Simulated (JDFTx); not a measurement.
HfTe2 under changes of volume

One of the cells (32.358 Å³/atom); the others are scaled copies at fixed shape and fractional positions:

```
Hf Te
1.0
     3.99240    0.00000    0.00000
    -1.99620    3.45752    0.00000
     0.00000    0.00000    7.03236
Hf Te
1 2
Direct
  0.00000 0.00000 0.00000
  0.66667 0.33333 0.75270
  0.33333 0.66667 0.24730
```

The cell is a database's computed one.

- Program: JDFTx 1.7.0 (patched build)
- Functional: PBEsol
- Potentials or basis: PseudoDojo-SR-PBEsol-0.4.1-standard with smoothed tails
- Cutoff: 1088 eV
- Density cutoff: 8708 eV
- k mesh: 8 × 8 × 4
- Occupations: fermi-dirac, width 0.05 eV
- Spin: no spin polarisation

| volume (Å³/atom) | energy over the lowest point (meV/atom) | pressure (GPa) | largest force (eV/Å) |
| --- | --- | --- | --- |
| 30.416 | 5.21 | 2.0 | 0.680 |
| 31.063 | 0.00 | 0.6 | 0.435 |
| 31.711 | 0.33 | -0.7 | 0.208 |
| 32.358 | ? | ? | ? |
| 33.005 | 15.58 | -3.0 | 0.201 |
| 33.652 | 29.54 | -3.9 | 0.385 |
| 34.299 | 47.14 | -4.8 | 0.557 |

Task: What does the run at 32.358 Å³/atom give?

Result: Energy over the lowest point 5.69 meV/atom; pressure -1.9 GPa; largest force 0.004 eV/Å.

Worked out: A Birch-Murnaghan fit of order 3 (a polynomial in V^(-2/3)) to the other rows has its minimum at 31.34 Å³/atom with B0 = V·E''(V) = 64 GPa and B' = 4.1 at fixed shape and positions, which overstates the stiffness. It gives 5.70 meV/atom at 32.358 Å³/atom, against the run's 5.69, and -dE/dV = -1.9 GPa, against -1.9.

Energies are extrapolated to zero smearing.

Caveats: this functional lacks dispersion, which binds the layers, so the pressure and a relaxed spacing across them are unreliable.

Cost: 7 timed runs behind this (PBEsol equation of state; inputs of 3 atoms) needed 8.2 to 8.8 min of wall time each (median 8.6 min), on one thread of Arm Neoverse V1. Launch command: `jdftx -c 1 -i HfTe2.in -o HfTe2.out`. The hosts were shared with other jobs.
